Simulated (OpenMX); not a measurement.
A run of OpenMX 3.8.5 is set up as follows.

Contents of Zr.dat:

```
System.CurrrentDirectory             ./
System.Name                          Zr
DATA.PATH                            ./DFT_DATA13
level.of.stdout                      1
level.of.fileout                     0
Species.Number                       1
<Definition.of.Atomic.Species
  Zr  Zr7.0-s3p2d2           Zr_PBE13
Definition.of.Atomic.Species>

Atoms.Number                         1
Atoms.SpeciesAndCoordinates.Unit     FRAC
<Atoms.SpeciesAndCoordinates
    1  Zr    0.0000000000    0.0000000000    0.0000000000   6.000  6.000     0.00    0.00    0.00    0.00  0  off
Atoms.SpeciesAndCoordinates>

Atoms.UnitVectors.Unit               Ang
<Atoms.UnitVectors
    -1.8100000000    1.8100000000    1.8100000000
     1.8100000000   -1.8100000000    1.8100000000
     1.8100000000    1.8100000000   -1.8100000000
Atoms.UnitVectors>

scf.XcType                           GGA-PBE
scf.SpinPolarization                 nc
scf.SpinOrbit.Coupling               on
scf.ElectronicTemperature            580.226
scf.energycutoff                     400.0
scf.maxIter                          100
scf.EigenvalueSolver                 band
scf.Kgrid                            7 7 7
scf.Mixing.Type                      rmm-diisk
scf.Init.Mixing.Weight               0.05
scf.Min.Mixing.Weight                0.001
scf.Max.Mixing.Weight                0.3
scf.Mixing.History                   25
scf.Mixing.StartPulay                8
scf.criterion                        1.0e-7
MD.Type                              nomd
Band.dispersion                      on
Band.Nkpath                          6
<Band.kpath
   13   0.000000  0.000000  0.000000    0.500000 -0.500000  0.500000  G H
    9   0.500000 -0.500000  0.500000    0.000000  0.000000  0.500000  H N
    9   0.000000  0.000000  0.500000    0.000000  0.000000  0.000000  N G
   11   0.000000  0.000000  0.000000    0.250000  0.250000  0.250000  G P
   11   0.250000  0.250000  0.250000    0.500000 -0.500000  0.500000  P H
    6   0.250000  0.250000  0.250000    0.000000  0.000000  0.500000  P N
Band.kpath>
```

Potentials or basis: OpenMX 2013 PBE set, Zr7.0-s3p2d2, grid cutoff 400 Ry.

Run with:

```bash
$ openmx Zr.dat -nt 1 > Zr.std
```

What does it give for the band gap along the path?

None (metal or under the smearing width).

Predict the net moment.

0.00 μB per cell.

Levels at the corners of the path, in eV from the Fermi level:
| point | band 10 | band 11 | band 12 | band 13 | band 14 | band 15 |
| --- | --- | --- | --- | --- | --- | --- |
| Γ | -5.41 | 1.02 | 1.02 | 1.03 | 1.03 | 1.11 |
| H | -2.54 | -2.54 | -2.54 | 5.41 | 5.41 | 5.42 |
| N | -2.80 | -0.70 | -0.70 | 1.43 | 1.43 | 3.44 |
| Γ | -5.41 | 1.02 | 1.02 | 1.03 | 1.03 | 1.11 |
| P | -0.71 | -0.57 | -0.57 | -0.57 | -0.57 | 4.22 |
| H|P | -2.54 | -2.54 | -2.54 | 5.41 | 5.41 | 5.42 |
| N | -2.80 | -0.70 | -0.70 | 1.43 | 1.43 | 3.44 |

Caveat: total energies with and without spin-orbit coupling shouldn't be compared in this program; the basis of atomic orbitals isn't converged, which shifts pressures, moduli and gaps.

Timing: the PBE band structure with spin-orbit coupling behind this took 51 s on one thread of Arm Neoverse V2. The host was shared, so the time is rough.
